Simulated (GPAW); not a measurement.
# TePt (R-3m) in GPAW: single point with PBE

Aim: the single point of TePt with PBE.

All numbers are computed with GPAW 26.7.0; they aren't measurements. Logs are shortened: lines on timing, memory, paths and dates and some standing lists are left out, and cuts for length are marked. The log counts tension as positive stress, the text compression.

## 1. Starting point

It takes space group R-3m (No. 166, trigonal). Conventional cell: a = 3.963 Å, b = 3.963 Å, c = 19.983 Å, α = 90.00°, β = 90.00°, γ = 120.00°. Around Pt (site symmetry 3m) lie 3 Te at 2.59 Å and 3 Pt at 2.72 Å. Around Te (site symmetry 3m) lie 3 Pt at 2.59 Å.

## 2. Single point, PBE

Contents of run.py:

```python
from ase.dft.bandgap import bandgap
from ase.io import read, write
from ase.units import Bohr, GPa
from gpaw import GPAW, PW
from gpaw.elf import elf_from_dft_calculation

atoms = read('POSCAR')

calc = GPAW(mode=PW(600),
            xc='PBE',
            kpts={'size': (8, 8, 8), 'gamma': True},
            occupations={'name': 'methfessel-paxton', 'order': 0, 'width': 0.1},
            nbands=39,
            convergence={'density': 1e-05, 'energy': 1e-05},
            maxiter=150,
            txt='gpaw.txt')
atoms.calc = calc
energy = atoms.get_potential_energy()
forces = atoms.get_forces()
stress = atoms.get_stress()
calc.write('gs.gpw')
write('result.traj', atoms)
print(f'Energy: {energy:.6f} eV')
print('Forces (eV/A):')
print(forces.round(4))
print('Stress (GPa):', (stress / GPa).round(3))
print('Fermi level:', round(calc.get_fermi_level(), 4), 'eV')
print(f'Gap: {bandgap(calc)[0]:.4f} eV, direct: {bandgap(calc, direct=True)[0]:.4f} eV')

# fields on the real-space grid
write('density.cube', atoms, data=calc.get_pseudo_density() * Bohr**3)
write('potential.cube', atoms, data=calc.get_electrostatic_potential())
write('elf.cube', atoms, data=elf_from_dft_calculation(calc).data)
```

Contents of POSCAR:

```
TePt
1.0
    1.9815661262      1.1440577364      6.6610334788
   -1.9815661262      1.1440577364      6.6610334788
    0.0000000000     -2.2881154728      6.6610334788
Pt Te
2 2
Direct
    0.1296666667      0.1296666667      0.1296666667
    0.8703333333      0.8703333333      0.8703333333
    0.4020000000      0.4020000000      0.4020000000
    0.5980000000      0.5980000000      0.5980000000
```

Potentials or basis: GPAW PAW data sets (gpaw-data 1.2.1), pw.

Run with:

```bash
OMP_NUM_THREADS=1 python run.py
```

gpaw.txt:

```text
__  _  _
 | _ |_)|_||  |
 |__||  | ||/\| - 26.7.0

Input parameters:
  mode=PW(ecut=600.0),
  convergence={'density': 1e-05, 'energy': 1e-05},
  kpts=MonkhorstPack(size=(8, 8, 8), gamma=True),
  maxiter=150,
  nbands=39,
  occupations=Occupations(name='methfessel-paxton', order=0, width=0.1),
  xc=XC(name='PBE')

Diagonalizing LCAO Hamiltonian
Converting LCAO to pw mode

       Pt

       Te

       Te

       Pt

Atoms  # Å, Bohr magnetons
|   | symbol |         x |         y |         z |    initial magnetic moments |
|---|--------|-----------|-----------|-----------|-----------------------------|
| 0 |     Pt | -0.000000 | -0.000000 |  2.591142 | ( 0.0000,  0.0000,  0.0000) |
| 1 |     Pt | -0.000000 |  0.000000 | 17.391958 | ( 0.0000,  0.0000,  0.0000) |
| 2 |     Te | -0.000000 | -0.000000 |  8.033206 | ( 0.0000,  0.0000,  0.0000) |
| 3 |     Te | -0.000000 |  0.000000 | 11.949894 | ( 0.0000,  0.0000,  0.0000) |

Unit cell  # Å
| periodic |         x |         y |        z |  lengths |    angles |
|----------|-----------|-----------|----------|----------|-----------|
|      yes |  1.981566 |  1.144058 | 6.661033 | 7.043070 | 32.681558 |
|      yes | -1.981566 |  1.144058 | 6.661033 | 7.043070 | 32.681558 |
|      yes |  0.000000 | -2.288115 | 6.661033 | 7.043070 | 32.681558 |

Number of symmetries: 12
Symmetry operations  # r_c * U_cc + t_c -> r_c
|    | kind |            matrix            |
|----|------|------------------------------|
|  0 |  E   |  1, 0, 0,  0, 1, 0,  0, 0, 1 |
|  1 |  σ   |  1, 0, 0,  0, 0, 1,  0, 1, 0 |
|  2 |  σ   |  0, 1, 0,  1, 0, 0,  0, 0, 1 |
|  3 |  C3  |  0, 1, 0,  0, 0, 1,  1, 0, 0 |
|  4 |  C3  |  0, 0, 1,  1, 0, 0,  0, 1, 0 |
|  5 |  σ   |  0, 0, 1,  0, 1, 0,  1, 0, 0 |
|  6 |  C2  |  0, 0,-1,  0,-1, 0, -1, 0, 0 |
|  7 |  S6  |  0, 0,-1, -1, 0, 0,  0,-1, 0 |
|  8 |  S6  |  0,-1, 0,  0, 0,-1, -1, 0, 0 |
|  9 |  C2  |  0,-1, 0, -1, 0, 0,  0, 0,-1 |
| 10 |  C2  | -1, 0, 0,  0, 0,-1,  0,-1, 0 |
| 11 |  i   | -1, 0, 0,  0,-1, 0,  0, 0,-1 |

BZ-sampling:
  Number of BZ points: 512
  Number of IBZ points: 65

  Monkhorst-Pack size: [8, 8, 8]
  Monkhorst-Pack shift: [0.0625, 0.0625, 0.0625]

K-points  # in reciprocal-cell coordinates
|     |                                coordinates |     weight |
|-----|--------------------------------------------|------------|
|   0 | (  0.00000000,   0.00000000,   0.00000000) | 0.00195312 |
|   1 | (  0.12500000,   0.00000000,  -0.12500000) | 0.01171875 |
|   2 | (  0.12500000,   0.00000000,   0.00000000) | 0.01171875 |
|   3 | (  0.12500000,   0.12500000,  -0.12500000) | 0.01171875 |
|   4 | (  0.12500000,   0.12500000,   0.00000000) | 0.01171875 |
|   5 | (  0.12500000,   0.12500000,   0.12500000) | 0.00390625 |
|   6 | (  0.25000000,  -0.12500000,  -0.12500000) | 0.01171875 |
|   7 | (  0.25000000,   0.00000000,  -0.25000000) | 0.01171875 |
|   8 | (  0.25000000,   0.00000000,  -0.12500000) | 0.02343750 |
|   9 | (  0.25000000,   0.00000000,   0.00000000) | 0.01171875 |
| ... |                                            |            |
|  64 | (  0.50000000,   0.50000000,   0.50000000) | 0.00195312 |

Plane wave coefficients: 3041
Cutoff: 600.0 eV

Spin-components: 1 (collinear spins)
Bands:           39
Projectors:      22
Spin-degeneracy: 2
Datatype:        complex128

Parallelization:
  kpt:    1
  domain: 1
  band:   1

Density:
  Valence electrons: 44.0
  Components: 1
  Grid points: [40 40 40]
  Charge: 0.0  # |e|

Potential:
  Grid points: [40 40 40]

species:
  Pt:
    name:    Platinum
    Z:       78.0
    valence: 16
    core:    62
    charge:  0.0  # [|e|]
    compensation charges:
      type: gauss
      rc: 0.41  # [Å]
      lmax: 2
    cutoffs:
      filter: 2.26  # [Å]
      core: 2.26  # [Å]
    projectors
    | kind |    occ | energy [eV] | rcut [Å] |
    |------|--------|-------------|----------|
    |   6s |  1.000 |      -5.628 |    1.307 |
    |   5p |  6.000 |     -56.051 |    1.371 |
    |   6p |  0.000 |      -0.845 |    1.371 |
    |   5d |  9.000 |      -6.153 |    1.307 |
    |    s |        |      21.583 |    1.307 |
    |    d |        |      21.058 |    1.307 |

    Using partial waves for Pt as LCAO basis

  Te:
    name:    Tellurium
    Z:       52.0
    valence: 6
    core:    46
    charge:  0.0  # [|e|]
    compensation charges:
      type: gauss
      rc: 0.36  # [Å]
      lmax: 2
    cutoffs:
      filter: 2.09  # [Å]
      core: 3.17  # [Å]
    projectors
    | kind |    occ | energy [eV] | rcut [Å] |
    |------|--------|-------------|----------|
    |   5s |  2.000 |     -15.089 |    1.180 |
    |   5p |  4.000 |      -5.955 |    1.196 |
    |    s |        |      12.123 |    1.180 |
    |    p |        |      21.256 |    1.196 |
    |    d |        |       0.000 |    1.238 |

    Using partial waves for Te as LCAO basis

Reference energy: -1370332.092403  # eV

eigensolver:
  PPCG
  Converge bands: occupied
  niter=2

density mixing:
  MSR1-Mixer
  Pratt-step length: 0.05
  Maximum mixing coefficient: 0.75
  Old densities: 10
  SVD Regularization: 0.005
  Good broyden scale: 1.0
  Trust region scale: 1.0
  Backstep threshold: 4.0
  History deletion threshold: 6.0
  Fourier metric: weight=20.0, sigma=0.015

occupation numbers:
  Methfessel-Paxton:
    width: 0.1000  # eV
    order: 0

poisson solver:
  ecut: 4800.0  # eV

xc functional:
  name: PBE with 2 nearest neighbor stencil

convergence criteria:
- Maximum integral of absolute [dens]ity change: 1e-05 electrons / valence electron
- Maximum [total energy] change in last 3 cyles: 1e-05 eV / valence electron
- Maximum integral of absolute [eigenst]ate change: 4e-08 eV^2 / valence electron
maximum number of iterations: 150

SCF iterations
|iter     | |      energy | eigst |  dens |
|---------|-|-------------|-------|-------|
|iter:   1| |  -21.120272 | +0.50 |       |
|iter:   2| |  -21.212715 | -1.40 | -1.23 |
|iter:   3| |  -21.335323 | -1.33 | -1.23 |
|iter:   4| |  -20.671377 | -1.88 | -1.30 |
|iter:   5| |  -20.645198 | -2.66 | -1.96 |
|iter:   6| |  -20.630443 | -3.41 | -2.07 |
|iter:   7| |  -20.630540 | -4.19 | -2.74 |
|iter:   8| |  -20.630581c| -5.69 | -3.52 |
|iter:   9| |  -20.630586c| -6.47 | -3.99 |
|iter:  10| |  -20.630587c| -7.83c| -4.64 |
|iter:  11| |  -20.630586c| -7.79c| -5.03c|

Converged in 11 steps
Energy contributions relative to reference atoms: (reference = -1370332.092403)

Energy contributions:
  Kinetic:           3.402544
  Coulomb:          -5.687134
  Zero:             -0.918829
  External:          0.000000
  Xc:              -17.421800
  Entropy:          -0.010734
  Spinorbit:         0.000000
  ----------------------------
  Free energy:     -20.635953
  Extrapolated:    -20.630586

dipole moment: (-0.000000, 0.000000, -0.000559)  # |e|*Ang

Fermi level: 8.586
Eigenvalues  # (at kpt = [0.000, 0.000, 0.000])
| band index |      eig [eV] | occ [0-2] |
|------------|---------------|-----------|
|          0 |       -44.299 |     2.000 |
|        ... |               |           |
|         11 |         3.743 |     2.000 |
|         12 |         3.743 |     2.000 |
|         13 |         4.191 |     2.000 |
|         14 |         5.519 |     2.000 |
|         15 |         5.519 |     2.000 |
|         16 |         6.550 |     2.000 |
|         17 |         6.550 |     2.000 |
|         18 |         6.823 |     2.000 |
|         19 |         9.266 |     0.000 |
|         20 |         9.266 |     0.000 |
|         21 |         9.449 |     0.000 |
|         22 |         9.903 |     0.000 |
|         23 |        11.416 |     0.000 |
|         24 |        11.416 |     0.000 |
|         25 |        13.220 |     0.000 |
|         26 |        14.673 |     0.000 |
|        ... |               |           |
|         38 |        20.511 |     0.000 |

No gap
No difference between direct/indirect transitions

Forces  # eV/Ang
|       x |        y |        z |
|---------|----------|----------|
| 0.00000 |  0.00000 |  0.09502 |  # Pt   0
| 0.00000 | -0.00000 | -0.09502 |  # Pt   1
| 0.00000 | -0.00000 | -0.31325 |  # Te   2
| 0.00000 |  0.00000 |  0.31325 |  # Te   3

Stress tensor  # eV/Ang^3
|         x |         y |         z |
|-----------|-----------|-----------|
| -0.028259 |  0.000000 | -0.000000 |
|  0.000000 | -0.028259 |  0.000000 |
| -0.000000 |  0.000000 | -0.021881 |

# Writing to gs.gpw (mode='')
```

Run time: 6.4 min. Hardware: 1 thread of Arm Neoverse V1, shared host; peak memory 0.39 GiB.

Results:

```
Free energy            : -20.6360 eV
Pressure               : 4.2 GPa
Largest force          : 0.313 eV/Å
Band gap on the k mesh : none (metal or under the smearing width)
```

Forces on the atoms (eV/Å):
```
Pt   0.000  0.000  0.095
Pt   0.000  0.000 -0.095
Te   0.000  0.000 -0.313
Te   0.000  0.000  0.313
```

Stress tensor (GPa, compression positive):
```
4.53 0.00 0.00
0.00 4.53 0.00
0.00 0.00 3.51
```

Levels at points of the mesh, in eV from the Fermi level:
```
           k point  band 19  band 20  band 21  band 22  band 23  band 24  band 25  band 26
(0.00, 0.00, 0.00)    -1.76     0.68     0.68     0.86     1.32     2.83     2.83     4.63
(0.50, 0.00, 0.00)    -2.56    -2.01    -1.91    -1.05     0.31     1.33     2.01     3.85
(0.50, 0.50, 0.00)    -2.52    -1.86    -1.73    -1.33    -1.17     2.50     3.84     4.81
(0.50, 0.50, 0.50)    -1.71    -1.63     1.25     1.25     1.93     1.93     3.54     4.61
```

Caveat: the program warned that so skewed a cell can give wrong results. The run has no spin-orbit coupling, so splittings on Pt, Te are missing.
